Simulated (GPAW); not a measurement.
# TiTeSe (P3m1) in GPAW: single point with PBEsol

Aim: the single point of TiTeSe with PBEsol.

All numbers are computed with GPAW 26.7.0; they aren't measurements. Logs are shortened: lines on timing, memory, paths and dates and some standing lists are left out, and cuts for length are marked. The log counts tension as positive stress, the text compression.

**1. Starting point**

It takes space group P3m1 (No. 156, trigonal). The conventional cell has a = 3.685 Å, b = 3.685 Å, c = 6.635 Å, α = 90.00°, β = 90.00°, γ = 120.00°. Te (site symmetry 3m) is surrounded by 3 Ti at 2.79 Å. Se (site symmetry 3m) has 3 Ti at 2.54 Å as nearest neighbours. Around Ti (site symmetry 3m) lie 3 Se at 2.54 Å and 3 Te at 2.79 Å.

The cell comes from a database or a generator and needn't be the stable form of this composition.

**2. Single point, PBEsol**

run.py

```python
from ase import Atoms
from ase.dft.bandgap import bandgap
from ase.io import write
from ase.units import GPa
from gpaw import GPAW, PW, setup_paths

setup_paths.insert(0, '.')

atoms = Atoms(['Te', 'Se', 'Ti'],
              cell=[[3.6851279116, 0.0, 0.0],
                    [-1.8425639558, 3.1914143876, 0.0],
                    [0.0, 0.0, 6.6347506049]],
              scaled_positions=[[0.6666666667, 0.3333333333, 0.25166794],
                                [0.3333333333, 0.6666666667, 0.76961768],
                                [0.0, 0.0, 0.97871539]],
              pbc=True)

calc = GPAW(mode=PW(450),
            xc='PBEsol',
            kpts={'size': (7, 7, 4), 'gamma': True},
            occupations={'name': 'fermi-dirac', 'width': 0.05},
            nbands=24,
            maxiter=120,
            txt='gpaw.txt')
atoms.calc = calc
energy = atoms.get_potential_energy()
forces = atoms.get_forces()
stress = atoms.get_stress()
calc.write('gs.gpw')
write('result.traj', atoms)
print(f'Energy: {energy:.6f} eV')
print('Forces (eV/A):')
print(forces.round(4))
print('Stress (GPa):', (stress / GPa).round(3))
print('Fermi level:', round(calc.get_fermi_level(), 4), 'eV')
print(f'Gap: {bandgap(calc)[0]:.4f} eV, direct: {bandgap(calc, direct=True)[0]:.4f} eV')
```

Potentials or basis: PAW data sets generated in the run's folder for this functional, pw.

Command:

```console
> gpaw-setup -f PBEsol Se Te Ti
> OMP_NUM_THREADS=1 python run.py
```

gpaw.txt:

```text
__  _  _
 | _ |_)|_||  |
 |__||  | ||/\| - 26.7.0

Input parameters:
  mode=PW(ecut=450.00000000000006),
  kpts=MonkhorstPack(size=(7, 7, 4), gamma=True),
  maxiter=120,
  nbands=24,
  occupations=Occupations(name='fermi-dirac', width=0.05),
  xc=XC(name='PBEsol')

Diagonalizing LCAO Hamiltonian
Converting LCAO to pw mode

       Ti
        Se

            Te

Atoms  # Å, Bohr magnetons
|   | symbol |         x |        y |        z |    initial magnetic moments |
|---|--------|-----------|----------|----------|-----------------------------|
| 0 |     Te |  1.842564 | 1.063805 | 1.669754 | ( 0.0000,  0.0000,  0.0000) |
| 1 |     Se | -0.000000 | 2.127610 | 5.106221 | ( 0.0000,  0.0000,  0.0000) |
| 2 |     Ti |  0.000000 | 0.000000 | 6.493533 | ( 0.0000,  0.0000,  0.0000) |

Unit cell  # Å
| periodic |         x |        y |        z |  lengths |     angles |
|----------|-----------|----------|----------|----------|------------|
|      yes |  3.685128 | 0.000000 | 0.000000 | 3.685128 |  90.000000 |
|      yes | -1.842564 | 3.191414 | 0.000000 | 3.685128 |  90.000000 |
|      yes |  0.000000 | 0.000000 | 6.634751 | 6.634751 | 120.000000 |

Number of symmetries: 6
Symmetry operations  # r_c * U_cc + t_c -> r_c
|   | kind |            matrix            |
|---|------|------------------------------|
| 0 |  σ   |  1, 1, 0,  0,-1, 0,  0, 0, 1 |
| 1 |  E   |  1, 0, 0,  0, 1, 0,  0, 0, 1 |
| 2 |  C3  |  0, 1, 0, -1,-1, 0,  0, 0, 1 |
| 3 |  σ   |  0,-1, 0, -1, 0, 0,  0, 0, 1 |
| 4 |  σ   | -1, 0, 0,  1, 1, 0,  0, 0, 1 |
| 5 |  C3  | -1,-1, 0,  1, 0, 0,  0, 0, 1 |

BZ-sampling:
  Number of BZ points: 196
  Number of IBZ points: 28

  Monkhorst-Pack size: [7, 7, 4]
  Monkhorst-Pack shift: [0.0, 0.0, 0.125]

K-points  # in reciprocal-cell coordinates
|     |                                coordinates |     weight |
|-----|--------------------------------------------|------------|
|   0 | (  0.00000000,   0.00000000,   0.00000000) | 0.00510204 |
|   1 | (  0.00000000,   0.00000000,   0.25000000) | 0.01020408 |
|   2 | (  0.00000000,   0.00000000,   0.50000000) | 0.00510204 |
|   3 | (  0.14285714,   0.00000000,  -0.25000000) | 0.03061224 |
|   4 | (  0.14285714,   0.00000000,   0.00000000) | 0.03061224 |
|   5 | (  0.14285714,   0.00000000,   0.25000000) | 0.03061224 |
|   6 | (  0.14285714,   0.00000000,   0.50000000) | 0.03061224 |
|   7 | (  0.28571429,  -0.14285714,   0.00000000) | 0.03061224 |
|   8 | (  0.28571429,  -0.14285714,   0.25000000) | 0.06122449 |
|   9 | (  0.28571429,  -0.14285714,   0.50000000) | 0.03061224 |
| ... |                                            |            |
|  27 | (  0.42857143,   0.42857143,   0.50000000) | 0.03061224 |

Plane wave coefficients: 1706
Cutoff: 450.00000000000006 eV

Spin-components: 1 (collinear spins)
Bands:           24
Projectors:      16
Spin-degeneracy: 2
Datatype:        complex128

Parallelization:
  kpt:    1
  domain: 1
  band:   1

Density:
  Valence electrons: 24.0
  Components: 1
  Grid points: [20 20 35]
  Charge: 0.0  # |e|

Potential:
  Grid points: [20 20 35]

species:
  Te:
    name:    Tellurium
    Z:       52.0
    valence: 6
    core:    46
    charge:  0.0  # [|e|]
    compensation charges:
      type: gauss
      rc: 0.36  # [Å]
      lmax: 2
    cutoffs:
      filter: 2.09  # [Å]
      core: 3.17  # [Å]
    projectors
    | kind |    occ | energy [eV] | rcut [Å] |
    |------|--------|-------------|----------|
    |   5s |  2.000 |     -15.132 |    1.180 |
    |   5p |  4.000 |      -5.970 |    1.196 |
    |    s |        |      12.080 |    1.180 |
    |    p |        |      21.241 |    1.196 |
    |    d |        |       0.000 |    1.238 |

    Using partial waves for Te as LCAO basis

  Se:
    name:    Selenium
    Z:       34.0
    valence: 6
    core:    28
    charge:  0.0  # [|e|]
    compensation charges:
      type: gauss
      rc: 0.27  # [Å]
      lmax: 2
    cutoffs:
      filter: 1.77  # [Å]
      core: 2.67  # [Å]
    projectors
    | kind |    occ | energy [eV] | rcut [Å] |
    |------|--------|-------------|----------|
    |   4s |  2.000 |     -17.281 |    0.847 |
    |   4p |  4.000 |      -6.511 |    1.005 |
    |    s |        |       9.930 |    0.847 |
    |    p |        |      20.700 |    1.005 |
    |    d |        |       0.000 |    0.847 |

    Using partial waves for Se as LCAO basis

  Ti:
    name:    Titanium
    Z:       22.0
    valence: 12
    core:    10
    charge:  0.0  # [|e|]
    compensation charges:
      type: gauss
      rc: 0.38  # [Å]
      lmax: 2
    cutoffs:
      filter: 2.23  # [Å]
      core: 1.02  # [Å]
    projectors
    | kind |    occ | energy [eV] | rcut [Å] |
    |------|--------|-------------|----------|
    |   3s |  2.000 |     -62.441 |    1.270 |
    |   4s |  2.000 |      -4.477 |    1.270 |
    |   3p |  6.000 |     -38.776 |    1.058 |
    |   4p |  0.000 |      -1.449 |    1.058 |
    |   3d |  2.000 |      -4.275 |    1.058 |
    |    d |        |      22.937 |    1.058 |

    Using partial waves for Ti as LCAO basis

Reference energy: -273967.987831  # eV

eigensolver:
  PPCG
  Converge bands: occupied
  niter=2

density mixing:
  MSR1-Mixer
  Pratt-step length: 0.05
  Maximum mixing coefficient: 0.75
  Old densities: 10
  SVD Regularization: 0.005
  Good broyden scale: 1.0
  Trust region scale: 1.0
  Backstep threshold: 4.0
  History deletion threshold: 6.0
  Fourier metric: weight=20.0, sigma=0.015

occupation numbers:
  Fermi-Dirac:
    width: 0.0500  # eV

poisson solver:
  ecut: 3600.0000000000005  # eV

xc functional:
  name: PBEsol with 2 nearest neighbor stencil

convergence criteria:
- Maximum [total energy] change in last 3 cyles: 0.0005 eV / valence electron
- Maximum integral of absolute [dens]ity change: 0.0001 electrons / valence electron
- Maximum integral of absolute [eigenst]ate change: 4e-08 eV^2 / valence electron
maximum number of iterations: 120

SCF iterations
|iter     | |      energy | eigst |  dens |
|---------|-|-------------|-------|-------|
|iter:   1| |  -17.619754 | -0.11 |       |
|iter:   2| |  -17.546871 | -2.42 | -1.18 |
|iter:   3| |  -17.369900 | -2.07 | -1.23 |
|iter:   4| |  -17.341135 | -2.48 | -1.50 |
|iter:   5| |  -17.317500 | -3.24 | -1.68 |
|iter:   6| |  -17.317539 | -3.83 | -2.14 |
|iter:   7| |  -17.317435c| -4.82 | -2.82 |
|iter:   8| |  -17.317404c| -5.40 | -3.12 |
|iter:   9| |  -17.317402c| -6.83 | -3.83 |
|iter:  10| |  -17.317402c| -7.86c| -4.47c|

Converged in 10 steps
Energy contributions relative to reference atoms: (reference = -273967.987831)

Energy contributions:
  Kinetic:          20.220543
  Coulomb:         -21.699380
  Zero:              0.078307
  External:          0.000000
  Xc:              -15.912652
  Entropy:          -0.008440
  Spinorbit:         0.000000
  ----------------------------
  Free energy:     -17.321622
  Extrapolated:    -17.317402

dipole moment: (-4.807035, -10.815575, 17.584398)  # |e|*Ang

Fermi level: 5.627
Eigenvalues  # (at kpt = [0.000, 0.000, 0.000])
| band index |      eig [eV] | occ [0-2] |
|------------|---------------|-----------|
|          0 |       -51.745 |     2.000 |
|        ... |               |           |
|          2 |       -28.097 |     2.000 |
|          3 |       -28.069 |     2.000 |
|          4 |        -7.808 |     2.000 |
|          5 |        -5.860 |     2.000 |
|          6 |         0.644 |     2.000 |
|          7 |         3.284 |     2.000 |
[... 8 lines left out ...]
|         16 |         8.980 |     0.000 |
|         17 |        10.151 |     0.000 |
|        ... |               |           |
|         23 |        16.667 |     0.000 |

No gap
No difference between direct/indirect transitions

Forces  # eV/Ang
|        x |        y |        z |
|----------|----------|----------|
|  0.00000 | -0.00000 | -0.01575 |  # Te   0
|  0.00000 |  0.00000 |  0.07308 |  # Se   1
| -0.00000 |  0.00000 | -0.05760 |  # Ti   2

Stress tensor  # eV/Ang^3
|         x |         y |         z |
|-----------|-----------|-----------|
|  0.021437 | -0.000000 |  0.000000 |
| -0.000000 |  0.021437 | -0.000000 |
|  0.000000 | -0.000000 |  0.010455 |

# Writing to gs.gpw (mode='')
```

stdout:

```text
Energy: -17.317402 eV
Forces (eV/A):
[[ 0.     -0.     -0.0158]
 [ 0.      0.      0.0731]
 [-0.      0.     -0.0576]]
Stress (GPa): [ 3.435  3.435  1.675 -0.     0.    -0.   ]
Fermi level: 5.6267 eV
Gap: 0.0000 eV, direct: 0.0000 eV
```

Wall time 22 s (1 thread of Arm Neoverse V2, shared host); peak memory 0.17 GiB.

Results:

| Quantity | Value |
| --- | --- |
| Free energy | -17.3216 eV |
| Pressure | -2.8 GPa |
| Largest force | 0.073 eV/Å |
| Band gap on the k mesh | none (metal or under the smearing width) |

Forces on the atoms (eV/Å):
```
Te   0.000  0.000 -0.016
Se   0.000  0.000  0.073
Ti   0.000  0.000 -0.058
```

Stress tensor (GPa, compression positive):
```
-3.43  0.00  0.00
 0.00 -3.43  0.00
 0.00  0.00 -1.68
```

Caveat: the cutoff is short for stress and forces, so pressures can be off by a GPa or more; this functional lacks dispersion, which binds the layers, so the pressure and a relaxed spacing across them are unreliable.
